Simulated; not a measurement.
Crystal: TaSe2.

```
Ta Se
1.0
     3.50985    0.00000    0.00000
    -1.75492    3.03962    0.00000
     0.00000    0.00000    6.59960
Ta Se
1 2
Direct
  0.00000 0.00000 0.00000
  0.33333 0.66667 0.24661
  0.66667 0.33333 0.75339
```

The cell is a database's computed one.

Base run:

```yaml
Program: an electronic-structure code
Functional: PBEsol
Potentials_or_basis: all-electron PAW datasets made for the crystal
Cutoff: 400 eV (chosen from the basis error)
k_mesh: 9 × 9 × 4
Occupations: fermi-dirac, width 0.05 eV
Spin: no spin polarisation
```

Its results: pressure -2.6 GPa; largest force 0.026 eV/Å.

**Question.** The run is repeated on the same cell with these changes: potentials or basis from all-electron PAW datasets made for the crystal to all-electron LAPW, non-relativistic; cutoff from 400 eV (chosen from the basis error) to 267 eV (chosen from the basis error). What comes out?

**Answer.** Pressure 0.5 GPa; largest force 0.593 eV/Å.

Caveats: this functional lacks dispersion, which binds the layers, so the pressure and a relaxed spacing across them are unreliable; relativity is left out, which matters for the heavier elements (some runs).

The runs don't all hold the same shells in valence.

Cost: of two timed runs behind this (PBEsol band structure; inputs of 3 atoms), the shorter took 46 s of wall time and the longer 71 s, on 2 threads of Intel Xeon at 2.5 GHz (Skylake/Cascade Lake). The hosts were shared with other jobs. The program was a development build.
